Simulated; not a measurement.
Runs of the program on InGaP2. Symmetry: R3m, No. 160, trigonal system. Conventional cell: a = 4.055 Å, b = 4.055 Å, c = 19.903 Å, α = 90.00°, β = 90.00°, γ = 120.00°. Around In (site symmetry 3m) lie 4 P at 2.52 to 2.58 Å. Ga (site symmetry 3m) is surrounded by 4 P at 2.38 to 2.45 Å. P (site symmetry 3m) has 3 Ga at 2.45 Å and 1 In at 2.58 Å as nearest neighbours. P (site symmetry 3m) has 1 Ga at 2.38 Å and 3 In at 2.52 Å as nearest neighbours. The cell comes from a database or a generator and needn't be the stable form of this composition.

```csv
task,level,cutoff (eV),gap on the mesh (eV),pressure (GPa),V0 of scaled cells (Å³/atom),B0 (GPa),largest force (eV/Å)
band structure,PBEsol,249,0.48,-2.6,-,-,0.06
band structure,r2SCAN,249,0.95,(a),-,-,0.05
equation of state,r2SCAN,-,-,-,22.99,76,-
band structure,LDA,250,0.36,-4.4,-,-,0.07
equation of state,PBEsol,-,-,-,(b),74,-
```

Alike in all rows: potentials or basis all-electron LAPW, scalar-relativistic; no spin polarisation; cell as given; k mesh 8 × 8 × 8; smearing fermi-dirac 0.05 eV; basis error allowed 0.002 eV/atom.

Question: Estimate the missing entries.

Answer: (a) -1.9; (b) 22.73.

Caveats: spin-orbit coupling is left out, which moves the levels of the heavy elements (some runs); the cell was scaled at fixed shape and fractional positions, which overstates the stiffness of a crystal with free parameters, most of all of layers and chains (some runs).

A k mesh can miss the band edges, and the runs leave out spin-orbit coupling on Ga, In.

Not every run made on this cell is shown here.

Wall times with 4 atoms in the input: PBEsol band structure, 50 s; LDA band structure, 50 s; r2SCAN band structure, 61 s; PBEsol equation of state, 6.5 min; r2SCAN equation of state, 6.7 min. They ran on 2 threads of Intel Xeon at 2.7 GHz. Each time covers all that its run computed. The hosts were shared, so the times are rough. The program was a development build.
